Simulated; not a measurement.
**How much do the gradients of KLi6IrO6 depend on the method?**

Cell: a computed structure from the Materials Project (it need not be an observed phase), atoms as given.

```cif
data_KLi6IrO6
_symmetry_space_group_name_H-M 'R-3m:H'
_symmetry_Int_Tables_number 166
_cell_length_a 8.2868
_cell_length_b 8.2868
_cell_length_c 7.2173
_cell_angle_alpha 90.000
_cell_angle_beta 90.000
_cell_angle_gamma 120.000
loop_
_atom_site_label
_atom_site_type_symbol
_atom_site_symmetry_multiplicity
_atom_site_Wyckoff_symbol
_atom_site_fract_x
_atom_site_fract_y
_atom_site_fract_z
K K 3 b 0.0000 0.0000 0.5000
Li Li 18 f 0.0048 0.3333 0.3333
Ir Ir 3 a 0.0000 0.0000 0.0000
O O 18 h 0.2162 0.4325 0.5095
```

One atom of each set is listed; the run and its k-mesh use a cell of 14 atoms with edges of 5.36, 5.36, 5.36 Å.

First run. Level of theory: DFT, PBE, plane waves and PAW, scalar-relativistic, 420 eV cutoff, Γ-centred 6×6×6 k-points, Fermi–Dirac smearing 0.05 eV.

| site | V_zz (10²¹ V/m²) | η |
| --- | --- | --- |
| K | -2.43 | 0.00 |
| Li | 0.19 | 0.34 |
| Ir | 0.15 | 0.00 |
| O | 8.00 | 0.06 |

Second run. The same atoms and settings, except that the functional is r2SCAN, the cutoff is 500 eV and the mesh is 7×7×7.

**Question.** What does the second run give?

**Answer.** 

```
site   V_zz     η  change of V_zz
   K  -2.44  0.00           -0.01
  Li   0.19  0.39            0.00
  Ir   0.20  0.00           +0.05
   O   8.03  0.06           +0.03
```

The largest change of V_zz is on Ir, from 0.15 to 0.20. In per cent, |V_zz| changes by +1 on K, 0 on O (all sites that start above 2).

Spin–orbit coupling is left out, which by the program's warning shifts gradients at and beside heavy atoms such as Ir by some per cent, and by up to a factor of two. Semilocal functionals can leave a metal where correlation in the d or f shell opens a gap in the real compound, and that would change the values at and beside Ir. With these PAW files V_zz is typically within 2 to 3 % of all-electron values, but misses above 10 % occur on Li.
For the second run: At this cell the r2SCAN pressure is -5 GPa, so with r2SCAN the cell would shrink if it were relaxed. The entry's cell may itself be off. The largest force is 0.3 eV/Å, so the atoms aren't at the calculated equilibrium and relaxing them would move these values.

Run times: of two timed runs behind this (inputs of 14 atoms), the shorter took 25 s of wall time and the longer 60 s, on one thread of Intel Xeon Platinum 8259CL (Skylake/Cascade Lake). Launch command: `dft run input.yaml --threads 1 --pin off --max-ram 2560MiB --backend cpu --events-out ev --progress --plain --runs-dir out`. The hosts were shared with other jobs. The program was a development build.
